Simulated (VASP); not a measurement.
**BP: relaxation of cell and atoms with PBEsol**

Crystal: BP.

```
B P
1.0
     3.18832    0.00000    0.00000
    -1.59416    2.76116    0.00000
     0.00000    0.00000    5.29007
B P
2 2
Direct
  0.66667 0.33333 0.50041
  0.33333 0.66667 0.00041
  0.66667 0.33333 0.87459
  0.33333 0.66667 0.37459
```

Measurements of this composition are mostly on another form, of space group No. 216.

| Quantity | Value |
| --- | --- |
| Program | VASP 6.6.1 |
| Task | relaxation of cell and atoms |
| Functional | PBEsol |
| Potentials or basis | VASP PAW PBE potentials, release 64 (B, P) |
| Cutoff | 600 eV |
| k mesh | 12 × 12 × 6 |
| Occupations | gaussian, width 0.02 eV |
| Spin | no spin polarisation |
| Dipole correction | no |
| Further INCAR settings | ALGO = Normal; EDIFF = 1e-06; IBRION = 2; EDIFFG = -0.005; NSW = 100; ISIF = 3 |

```json
{
 "Relaxed volume": "11.55 Å³/atom",
 "Relaxed cell": "a = 3.180 Å, b = 3.180 Å, c = 5.275 Å, α = 90.00°, β = 90.00°, γ = 120.00°",
 "Space group after relaxing (to 0.05 Å)": "P6_3mc (No. 186)",
 "Energy gained by relaxing": "0.4 meV/atom",
 "Ionic steps": "3",
 "Pressure after relaxing": "0.0 GPa",
 "Band gap on the k mesh": "0.82 eV, indirect (least direct gap 2.68 eV)"
}
```

Forces on the atoms (eV/Å):
```
B    0.000  0.000  0.002
B    0.000  0.000  0.002
P    0.000  0.000 -0.002
P    0.000  0.000 -0.002
```

Step by step:
```
step  energy change (eV)  largest force (eV/Å)  pressure (GPa)  volume (Å³)
   1              0.0000                0.0056           -1.34        46.57
   2             -0.0006                0.0006            1.04        45.92
   3             -0.0015                0.0022            0.00        46.20
```

Final structure:
```
B P
1.0
     3.18017    0.00000    0.00000
    -1.59008    2.75410    0.00000
     0.00000    0.00000    5.27505
B P
2 2
Direct
  0.66667 0.33333 0.50044
  0.33333 0.66667 0.00044
  0.66667 0.33333 0.87456
  0.33333 0.66667 0.37456
```

Levels at points of the mesh, in eV from the valence-band top:
```tsv
k point	band 4	band 5	band 6	band 7	band 8	band 9	band 10	band 11	band 12
(0.00, 0.00, 0.00)	-2.15	-2.15	-0.46	0.00	0.00	2.68	2.68	3.16	3.19
(0.50, 0.00, 0.00)	-7.34	-6.54	-4.43	-4.35	-2.10	1.04	3.66	4.40	4.64
(0.00, 0.00, 0.50)	-5.33	-1.31	-1.31	-1.31	-1.31	3.67	3.67	4.11	4.11
(0.50, 0.00, 0.50)	-9.16	-3.51	-3.51	-3.39	-3.39	2.07	2.07	2.59	2.59
```

Wall time 39 s on 1 thread of Intel(R) Xeon(R) 6975P-C (Granite Rapids) (shared host), peak memory 0.2 GiB.

Caveat: the PAW data sets were made with another functional, which shifts forces and pressure a little. As with any semilocal functional, this PBEsol gap is likely too small.
